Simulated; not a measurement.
**Trial inputs on AgF**

The reference input for the program (plane-wave DFT with PAW):

```yaml
crystal:
  lattice:
    - [0.0, 2.46, 2.46]
    - [2.46, 0.0, 2.46]
    - [2.46, 2.46, 0.0]
  atoms:
    - { symbol: Ag, position: [0.0, 0.0, 0.0] }
    - { symbol: F, position: [0.5, 0.5, 0.5] }
basis:
  ecutwfc: 420
kpoints:
  mp_grid: { grid: [6, 6, 6] }
hamiltonian:
  xc: pbe
scf:
  occupations: { method: gaussian, width: 0.1 }
output:
  forces: true
  stress: true
  eigenvalues: true
```

Command:

```bash
dft run input.yaml --threads 1 --pin off --max-ram 1331MiB --backend cpu --events-out ev --progress --plain --runs-dir out
```

The run converges in 6 SCF iterations on 16 irreducible k-points: pressure 4.32 GPa, no gap.

These settings were drawn at random to show what each does; none of the numbers is a converged property of the crystal. Each trial's input is given as a difference from the reference's; energies are extrapolated to zero smearing where there is one, and pressure is positive in compression.

Question: Trial 1:

```diff
 basis:
-  ecutwfc: 420
+  ecutwfc: 500
 hamiltonian:
-  xc: pbe
+  xc: r2scan
+  dispersion: d3bj
```

What does the program give?

Answer: The run converges in 7 SCF iterations on 16 irreducible k-points: pressure -1.33 GPa, no gap. It warns that the dispersion damping is borrowed from another functional.

Question: Trial 2 (origin moved):

```diff
 crystal:
   atoms:
-    - { symbol: Ag, position: [0.0, 0.0, 0.0] }
-    - { symbol: F, position: [0.5, 0.5, 0.5] }
+    - { symbol: Ag, position: [0.611, 0.297, 0.712] }
+    - { symbol: F, position: [1.111, 0.797, 1.212] }
 basis:
-  ecutwfc: 420
+  ecutwfc: 610
 kpoints:
-  mp_grid: { grid: [6, 6, 6] }
+  mp_grid: { kspacing: 0.64 }
 scf:
-  occupations: { method: gaussian, width: 0.1 }
+  occupations: { method: tetrahedron }
+  algorithm: density_mixing
+  max_iter: 100
+magnetization:
+  spin_polarized: true
+  initial_magnetization: 6.0
+  spin_locking: { lock_magnetization: hard }
```

How does this run end?

Answer: The run converges in 15 SCF iterations on 8 irreducible k-points: energy 13.41 eV per atom above the reference, pressure 62.95 GPa, no gap, cell moment 6.00 μB. It warns that the printed bands weren't solved further after the SCF; that the state wasn't tested for a lower one; that the SCF threshold is loose for the stress; that forces and stress under tetrahedra may miss the energy's slope.

Question: Trial 3:

```diff
 kpoints:
+  band_path: { path: ["Γ", KK, X], npoints: 5 }
 scf:
+  max_iter: 80
+  convergence: { dr2_threshold: "1e-11 eV" }
```

How does this run end?

Answer: The program refuses the input:

```text
Error: YAML parse error: error: line 13 column 22: kpoints.band_path.path[1]: unknown high-symmetry label `KK` — for an off-label point use a fractional reciprocal coordinate `[kx, ky, kz]`, each a number such as 0.5 or 1/3
```

Next try, with these keys changed back:

```diff
 kpoints:
-  band_path: { path: ["Γ", KK, X], npoints: 5 }
```

The run converges in 8 SCF iterations on 16 irreducible k-points: the reference's energy to 0.01 meV per atom, pressure 4.32 GPa, no gap.

Question: Trial 4:

```diff
 basis:
-  ecutwfc: 420
+  xc_grid: 2
 kpoints:
-  mp_grid: { grid: [6, 6, 6] }
+  mp_grid: { grid: [1, 1, 1] }
+  band_path: { path: [VBM, CBM], npoints: 5 }
 hamiltonian:
+  hubbard: { sites: [{ species: Ag, l: d, u: 3.8, j: 0.99 }] }
+  pseudopotentials: { kind: nc }
```

What does the program give?

Answer: The run converges in 11 SCF iterations on 1 irreducible k-point: at 1320 eV, the cutoff that these potentials take when none is typed, pressure -10.67 GPa, no gap. Under a U the state reached may not be the lowest.

Question: Trial 5:

```diff
 crystal:
   atoms:
-    - { symbol: F, position: [0.5, 0.5, 0.5] }
+    - { symbol: F, position: [0.5, 0.5, 0.5], spin: -2.0 }
 hamiltonian:
-  xc: pbe
+  xc: lda
 scf:
+  lower_state_search: "off"
 output:
+  populations: true
+magnetization:
+  spin_polarized: true
```

What happens?

Answer: The run converges in 14 SCF iterations on 16 irreducible k-points: pressure -6.07 GPa, no gap, cell moment 0.00 μB. It warns that the count of filled bands differs between k-points; that the starting moments were lost.

Question: Trial 6:

```diff
 basis:
+  ecutrho_ratio: 8
 kpoints:
-  mp_grid: { grid: [6, 6, 6] }
+  mp_grid: { grid: [4, 4, 4], shift: [0, 0, 0.5] }
 hamiltonian:
+  hubbard: { sites: [{ species: Ag, l: d, u_eff: 3.0 }], projectors: atomic }
+  dispersion: d3bjatm
 scf:
+  n_extra_bands: 8
```

What happens?

Answer: The run converges in 10 SCF iterations on 10 irreducible k-points: pressure 2.64 GPa, gap on the sampled k-points 1.10 eV (the reference is a metal, so it comes from the sampling or the changed settings). It warns that the mesh lowers the symmetry.

Question: Trial 7:

```diff
 scf:
-  occupations: { method: gaussian, width: 0.1 }
+  occupations: { method: cold, width: "0.005 Ry" }
+  mixing: { algorithm: broyden, beta: 0.12 }
+  max_iter: 99
```

What happens?

Answer: The run converges in 10 SCF iterations on 16 irreducible k-points: energy 0.73 meV per atom above the reference, pressure 4.32 GPa, no gap.

Question: Trial 8 (volume scaled):

```diff
 crystal:
   lattice:
-    - [0.0, 2.46, 2.46]
-    - [2.46, 0.0, 2.46]
-    - [2.46, 2.46, 0.0]
+    - [0.0, 2.4484660061, 2.4484660061]
+    - [2.4484660061, 0.0, 2.4484660061]
+    - [2.4484660061, 2.4484660061, 0.0]
```

What does the program give?

Answer: The run converges in 6 SCF iterations on 16 irreducible k-points: energy 6.36 meV per atom above the reference, pressure 5.49 GPa, no gap.

Question: Trial 9:

```diff
 crystal:
   atoms:
-    - { symbol: Ag, position: [0.0, 0.0, 0.0] }
+    - { symbol: Ag, position: [0.0, 0.0, 0.0], spin: 0.1 }
 kpoints:
-  mp_grid: { grid: [6, 6, 6] }
+  mp_grid: { grid: [4, 4, 4], shift: [0.25, 0.25, 0.25] }
 hamiltonian:
+  dispersion: d4
 scf:
-  occupations: { method: gaussian, width: 0.1 }
+  occupations: { method: fermi_dirac }
+  lower_state_search: "off"
+  n_extra_bands: 1
 output:
+  populations: true
+magnetization:
+  spin_polarized: true
```

What happens?

Answer: The run converges in 13 SCF iterations on 20 irreducible k-points: pressure 1.59 GPa, no gap, cell moment 0.00 μB. It warns that the count of filled bands differs between k-points; that the bands leave little room for a larger moment; that the starting moments were lost; that the mesh lowers the symmetry.

Question: Trial 10 (volume scaled):

```diff
 crystal:
   lattice:
-    - [0.0, 2.46, 2.46]
-    - [2.46, 0.0, 2.46]
-    - [2.46, 2.46, 0.0]
+    - [0.0, 2.7053221443, 2.7053221443]
+    - [2.7053221443, 0.0, 2.7053221443]
+    - [2.7053221443, 2.7053221443, 0.0]
 scf:
-  occupations: { method: gaussian, width: 0.1 }
+  occupations: { method: gaussian, width: 0.021 }
```

How does this run end?

Answer: The run converges in 6 SCF iterations on 16 irreducible k-points: energy 100.0 meV per atom above the reference, pressure -7.16 GPa, gap on the sampled k-points 0.24 eV (the reference is a metal, so it comes from the sampling or the changed settings).

Question: Trial 11:

```diff
 basis:
-  ecutwfc: 420
+  ecutwfc: 380
+magnetization:
+  spin_polarized: true
```

What does the program give?

Answer: The run converges in 10 SCF iterations on 16 irreducible k-points: energy 14.9 meV per atom above the reference, pressure 4.30 GPa, no gap, cell moment 0.00 μB. It warns that the cutoff lies under the recommended one, 420 eV for these potentials; that no starting moments were given.

Question: Trial 12:

```diff
 basis:
-  ecutwfc: 420
+  ecutwfc: "24 Ha"
+  ecutrho_ratio: 5
 kpoints:
-  mp_grid: { grid: [6, 6, 6] }
+  mp_grid: { grid: [4, 4, 4] }
 hamiltonian:
-  xc: pbe
+  xc: lda
 scf:
+  mixing: { ndim: 20, preconditioner: none }
+  initial_density: { chi_scale: 0, normalization: atom }
+  convergence: { dr2_threshold: "1e-9 eV" }
+  max_iter: 94
```

How does this run end?

Answer: The run converges in 9 SCF iterations on 8 irreducible k-points: pressure -6.19 GPa, no gap. It warns that the SCF threshold is loose for the stress.

Wall-clock times with 2 atoms in the input, where recorded: PBE single point (7 runs), 1.3 to 6.6 s each; PBE+D3(BJ)+ATM+U single point, 3 s; LDA single point (2 runs), 2.2 to 4.5 s each; PBE+D4 single point, 6.2 s; r2SCAN+D3(BJ) single point, 6.4 s; PBE+U single point, 14 s. They ran on one thread (processor not recorded). The times give a sense of scale, and aren't a controlled comparison. The program was a development build.
